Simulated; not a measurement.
# KIO3: relaxation and set-up runs, part 2 of 2

Aim: relax KIO3, then run the references that a scan would need.

DFT PBE, scalar-relativistic, plane waves, PAW. Earlier steps stand in the parts before.

### 4 A run with other settings

input.yaml reads:

```yaml
crystal:
  lattice:
    - [3.14845445, 1.8177610242, 2.7756989851]
    - [-3.14845445, 1.8177610242, 2.7756989851]
    - [0.0, -3.6355220484, 2.7756989851]
  atoms:
    - { symbol: K, position: [0.4901167898, 0.4901167898, 0.4901167898] }
    - { symbol: I, position: [0.0043562612, 0.0043562612, 0.0043562612] }
    - { symbol: O, position: [0.6031594522, 0.0529269151, 0.0526705818] }
    - { symbol: O, position: [0.0529269151, 0.0526705818, 0.6031594522] }
    - { symbol: O, position: [0.0526705818, 0.6031594522, 0.0529269151] }
basis:
  ecutwfc: 520.0
kpoints:
  mp_grid: { grid: [6, 6, 6] }
hamiltonian:
  xc: pbe
  pseudopotentials: { kind: paw }
scf:
  occupations: { method: gaussian, width: 0.02 }
  convergence: { dr2_threshold: 0.0 }
  max_iter: 60
output:
  forces: true
  eigenvalues: true
  stress: true
```

Run with:

```console
> dft run input.yaml --threads 1 --pin off --max-ram 2048MiB --backend cpu --events-out ev --progress --plain --runs-dir out
```

The program printed:

```text
Error: invalid value for `scf.convergence.dr2_threshold`: must be finite and > 0; got 0 eV
```

Run time: 0.04 s. Hardware: 1 thread of Arm Neoverse N1, shared host; peak memory 0.03 GiB.

### 5 Reading the log

The run ended at the input check. Its message: «invalid value for `scf.convergence.dr2_threshold`: must be finite and > 0; got 0 eV»

Look at the input: scf.convergence.dr2_threshold is 0.0. The program checks this value's range before starting, and it fails the check.

Fix: delete scf.convergence.dr2_threshold (the default then holds).

### 6 Reference run

input.yaml reads:

```yaml
crystal:
  lattice:
    - [3.14845445, 1.8177610242, 2.7756989851]
    - [-3.14845445, 1.8177610242, 2.7756989851]
    - [0.0, -3.6355220484, 2.7756989851]
  atoms:
    - { symbol: K, position: [0.4901167898, 0.4901167898, 0.4901167898] }
    - { symbol: I, position: [0.0043562612, 0.0043562612, 0.0043562612] }
    - { symbol: O, position: [0.6031594522, 0.0529269151, 0.0526705818] }
    - { symbol: O, position: [0.0529269151, 0.0526705818, 0.6031594522] }
    - { symbol: O, position: [0.0526705818, 0.6031594522, 0.0529269151] }
basis:
  ecutwfc: 520.0
kpoints:
  mp_grid: { grid: [6, 6, 6] }
hamiltonian:
  xc: pbe
  pseudopotentials: { kind: paw }
scf:
  occupations: { method: gaussian, width: 0.05 }
output:
  forces: true
  stress: true
  eigenvalues: true
  write_density: true
  write_potential: true
  elf: true
  volumetric_format: npy
```

Run with:

```console
> dft run input.yaml --threads 1 --pin off --max-ram 2048MiB --backend cpu --events-out ev --progress --plain --runs-dir out
```

The program printed (excerpt; [...] marks lines left out):

```text
Warning: RAYON_NUM_THREADS=1 ignored (pool sized by the plan → 1); use --threads N
[...]
[... 5 set-up lines as earlier in the session ...]
[...]
Crystal: 5 atoms, lattice volume = 95.314 Å³
Basis set: ecut = 520 eV, 2585 PW (Γ), exchange–correlation on 72×72×72 points (8 copies of the dense FFT grid, shifted against one another)
Bands: 27, of which v1, the nominal top of the filled ones, is band 22 counted from 1 (21 counted from 0)
[... 1 set-up line as earlier in the session ...]
Space group: R3 (ITA 146), of the structure as read, at distance tolerance 4.6e-5 Å
k-points: 40 of 216 (time reversal used)
[...]
SCF iter   1: F=—  HF=-10750.191083 eV  |F-HF|=—  |Δ(HF+E_count)|=         —  Δρ=2.64e-3  dr2=2.76e-3  ethr=1.77e-3  ⟨swp⟩=7.2  Hψ=6070  notcnv=0
[...]
SCF iter   7: F=-10750.192241 eV  HF=-10750.192241 eV  |F-HF|=1.10e-8  |Δ(HF+E_count)|=   2.82e-7  Δρ=3.65e-6  dr2=1.34e-8  ethr=2.27e-10  ⟨swp⟩=14.6  Hψ=8719  notcnv=0
[...]
SCF converged after 7 iterations
Free energy (F): -10750.192241 eV
[...]
E sigma→0 (E₀):  -10750.192241 eV
Fermi energy:    5.877870 eV
[...]
--- Forces (eV/Å), atoms counted from 1 ---
  atom   1  K     -0.00000000     0.00000000    -0.00020301
  atom   2  I     -0.00000000     0.00000000     0.00004978
  atom   3  O      0.00012279    -0.00032905     0.00004020
  atom   4  O     -0.00034636     0.00005819     0.00004020
  atom   5  O      0.00022357     0.00027087     0.00004020
[...]
--- Stress (GPa, compression-positive) ---
       -0.000456       0.000000       0.000000
       -0.000000      -0.000456      -0.000000
        0.000000      -0.000000       0.005390
  P = ⅓ Tr σ = 0.0015 GPa (0.015 kbar)
--- Band table (eV; the first three rows and the last of 40) ---
[... band rows left out ...]
[...]
```

It took 36 s on 1 thread of Arm Neoverse N1, shared host; peak memory 0.38 GiB.

The maps below are laid out on this run's own conventional cell (a, b, c = 6.297, 6.297, 8.327 Å).

Density in a lattice plane of the grid's cell (edges 6.30 and 8.33 Å, at 0.000 of the third edge), which holds K and I.

Ten even steps from '0' (0.01 e/Å³) to '9' (19.09 e/Å³):
```
420000000000000002
000000000000000000
000000000000000000
000000000000000000
000000000000000000
000000000000000000
000000000000000000
000000001310000000
110000002320000001
220000000000000002
210000000000000001
000000000000000000
000000000000000000
000000000000000000
000000000000000000
000000000000000000
000000000000000000
000000000000000000
530000000000000003
961000000000000016
```
Columns run along the first of these edges and rows up along the second, over one cell in 18 and 20 even steps from the bottom left corner. Atoms in the plane (fractional): K at (0.00, 0.49), I at (0.00, 0.00).

ELF in the same plane.

Ten even steps from ' ' (0.00) to '@' (0.87):
```
::--==++**##**--      --**##**++==--
======**%%%%##--      --##%%%%**====
::::--++##%%++..      ..++%%##++--::
    ..--++==..          ..==++--..  
      ....                  ....    
            ..::==++==::..          
--::      ..==##@@@@@@##==..      ::
@@%%**..  ..##@@@@##@@@@##..  ..**%%
@@@@@@++  ..##@@@@**@@@@##..  ++@@@@
**%%@@##    ==%%@@@@@@%%==    ##@@%%
%%@@@@**      --++**++--      **@@@@
@@@@##..                      ..##@@
==--    ..::..          ..::..    --
      ::++**++--      --++**++::    
      --**%%##==..  ..==##%%**--    
--::  ..==##**--      --**##==..  ::
@@%%==....::--..      ..--::....==%%
%%%%##==                      ==##%%
--++**++::                  ::++**++
%%::++====----..      ..----====++::
```
Columns run along the first of these edges and rows up along the second, over one cell in 18 and 20 even steps from the bottom left corner. Atoms in the plane (fractional): K at (0.00, 0.49), I at (0.00, 0.00).

Both are smooth fields of the valence electrons: close to the nuclei they are not physical.

Outside the cores ELF peaks at 0.87 beside O, off the lines to its neighbours, 0.6 Å from O; 0.83 beside I, off the lines to its neighbours, 1.2 Å from I.

### 7 Normal modes

Edit input.yaml of step 6 so:

```diff
@@ -21,8 +21,8 @@
 output:
-  forces: true
-  stress: true
   eigenvalues: true
-  write_density: true
-  write_potential: true
-  elf: true
-  volumetric_format: npy
+phonons:
+  method: fd
+  supercell: [1, 1, 1]
+  amplitude: 0.02
+  eigenvectors: true
+  dielectric: false
```

Run with:

```console
> dft run input.yaml --threads 1 --pin off --max-ram 2048MiB --backend cpu --events-out ev --progress --plain --runs-dir out
```

The program printed (excerpt; [...] marks lines left out):

```text
Warning: RAYON_NUM_THREADS=1 ignored (pool sized by the plan → 1); use --threads N
[...]
[... 5 set-up lines as earlier in the session ...]
[...]
Crystal: 5 atoms, lattice volume = 95.314 Å³
Basis set: ecut = 520 eV, 2585 PW (Γ), exchange–correlation on 72×72×72 points (8 copies of the dense FFT grid, shifted against one another)
Bands: 27, of which v1, the nominal top of the filled ones, is band 22 counted from 1 (21 counted from 0)
[... 1 set-up line as earlier in the session ...]
k-points: 40 of 216 (time reversal used)
[...]
  atom   3  O      0.00011843    -0.00033159     0.00003843
  atom   4  O     -0.00034638     0.00006323     0.00003843
  atom   5  O      0.00022795     0.00026836     0.00003843
[...]
--- Band table (eV; the first three rows and the last of 40) ---
[... band rows left out ...]
[...]
--- Phonons: 10 displaced members + reference (amplitude 0.02 Å, Σ member SCF iterations 85) ---
  symmetry images taken by strict's conditions (phonons.symmetry_images: auto; settled by no image being taken that strict refuses)
  ASR residual: 2.365e-2 → 0.000e0 eV/Å²; symmetrization residual: 2.922e-2 eV/Å²
  largest component of a force at the reference: 3.5e-4 eV/Å
  ASR residual per site (eV/Å²): 2.40e-4 2.37e-2 8.09e-3 1.21e-2 1.19e-2
  Γ frequencies (cm⁻¹): 0.00 0.00 0.00 82.53 82.53 84.98 88.00 155.72 155.72 271.77 271.77 318.05 679.38 679.38 710.39
  density of states and harmonic sums: on the 14×14×14 q-mesh, interpolated from the force constants of a 1×1×1 supercell (no non-analytic term)
  largest difference from the sums on the solved wave vectors: F 9.02e-1 eV, S 1.16e-3 and C_V 2.57e-4 eV/K
[...]
```

Run time: 12 min. Hardware: 1 thread of Arm Neoverse N1, shared host; peak memory 0.63 GiB.

Wavenumbers in cm⁻¹, from the file of eigenvectors (i: imaginary; no LO–TO term): 1: 0, 2: 0, 3: 0, 4: 83, 5: 83, 6: 85, 7: 88, 8: 156, 9: 156, 10: 272, 11: 272, 12: 318, 13: 679, 14: 679, 15: 710. Three modes near zero are the rigid translations.

### 8 What came out

What follows sums up all 2 parts. Changes of volume or cell count from the first structure of part 1.

| quantity | value |
| --- | --- |
| relaxed cell (conventional) | a = 6.297 Å, b = 6.297 Å, c = 8.327 Å, α = 90.00°, β = 90.00°, γ = 120.00° |
| space group (0.01 Å) | R3m (No. 160) |
| volume | 19.06 Å³/atom |
| modes | 15 from 0 to 710 cm⁻¹ |
| gap on the mesh | 2.60 eV |
| step 4, run with dr2_threshold 0.0 (against step 3) | refused |

The cell grew by 3.2 % in volume on relaxing. The cell is stable against its own zone-centre modes, which says nothing of other wave vectors. Spin-orbit coupling is left out, which matters for the bands of I.

The gaps are Kohn-Sham values of a semilocal functional, not quasiparticle or optical gaps. Such gaps usually fall short of the measured ones; spin-orbit coupling, left out here, narrows gaps with I, so the two errors partly cancel.
